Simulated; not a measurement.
## InP₃ — ¹¹³In nuclear quadrupole resonance

Cell: a COD entry, atoms as given.

```
CELL_PARAMETERS angstrom
3.72450 2.15034 3.29500
-3.72450 2.15034 3.29500
0.00000 -4.30068 3.29500
ATOMIC_POSITIONS crystal
In 0.27550 0.27550 0.27550
In 0.72450 0.72450 0.72450
P 0.79630 0.24140 0.79630
P 0.79630 0.79630 0.24140
P 0.24140 0.79630 0.79630
P 0.20370 0.75860 0.20370
P 0.75860 0.20370 0.20370
P 0.20370 0.20370 0.75860
```

Sites (sets of like atoms) are named by element and the number of their first atom in this list.

All values are calculated (DFT, PBE, plane waves and PAW, scalar-relativistic, 420 eV cutoff, Γ-centred 8×8×8 k-points, Fermi–Dirac smearing 0.02 eV), not measured.

¹¹³In: I = 9/2, Q = 761.0 mb (year-2017 value). Static lattice, zero field.

**Question.** Predict the zero-field ¹¹³In lines of each site.

**Answer.** For I = 9/2 and η = 0 the lines are |C_Q|/24 times 1, 2, 3 and 4; η shifts the lowest up most.

```csv
site,atoms,V_zz (10²¹ V/m²),C_Q (MHz),η,line frequencies (MHz)
In,"1, 2",6.16,113,0.00,"4.72, 9.44, 14.2, 18.9"
```

**Question.** And for 115In (I = 9/2, Q = 772.0 mb) on In?

**Answer.** C_Q scales with Q to 115 MHz, with lines at 4.79, 9.57, 14.4, 19.1 MHz.

An axis of threefold or higher order runs through In, so V_zz lies along it and η is zero.

With no gap above 0.1 eV, as in a metal, the gradients can converge slowly in k. Without spin–orbit coupling (the program notes it for In) the gradients can shift by some per cent, and by up to a factor of two, as the program warns.

Run time: the run behind this (8 atoms in its input) took 21 s on one thread of Intel Xeon Platinum 8488C (Sapphire Rapids), with a peak memory of 0.66 GiB. Launch command: `dft run input.yaml --threads 1 --pin off --max-ram 3072MiB --backend cpu --events-out ev --progress --plain --runs-dir out`. The host was shared, so the time is rough. The program was a development build.
